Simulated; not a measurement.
## ZrO2: pressure coefficient of the gap from its deformation potential

All numbers below come from DFT PBE, scalar-relativistic, plane waves, PAW. Cutoff 420 eV, mesh 8×8×8 in the first runs.

The relaxed cell is I4_1/amd with a = 4.031 Å, c = 10.760 Å. An equation of state gives B0 = 169.2 GPa at V0 = 14.576 Å³/atom, and gaps on the k mesh of 3.961 eV at 14.135 Å³/atom, 3.910 eV at 14.572 Å³/atom, 3.839 eV at 15.009 Å³/atom.

Problem. Predict dE_g/dP at zero pressure, and compare with cells relaxed under pressure.

Solution. A parabola in ln V through the three points has the slope a = dE_g/d ln V = -2.06 eV at V0. Since dP = −B d ln V, dE_g/dP = −a/B = 12.2 meV/GPa. Separate runs under pressure gave gaps (over the zone) of 3.891 eV at -1.02 GPa, 3.903 eV at 0.00 GPa, 3.916 eV at 1.02 GPa, a slope of 12.5 meV/GPa at zero. The two routes agree within 0.4 meV/GPa. Compression widens this gap. Pressure coefficients of semilocal functionals are as a rule better than their gaps.

This form isn't the usual stable structure of the compound.

Run times: 22 of the runs behind this (inputs of 6 atoms) took 25 s to 2.4 min of wall time each (median 50 s), on one thread of Arm Neoverse V1 or Intel Xeon at 2.5 GHz (Skylake/Cascade Lake). The hosts were shared with other jobs. The program was a development build.
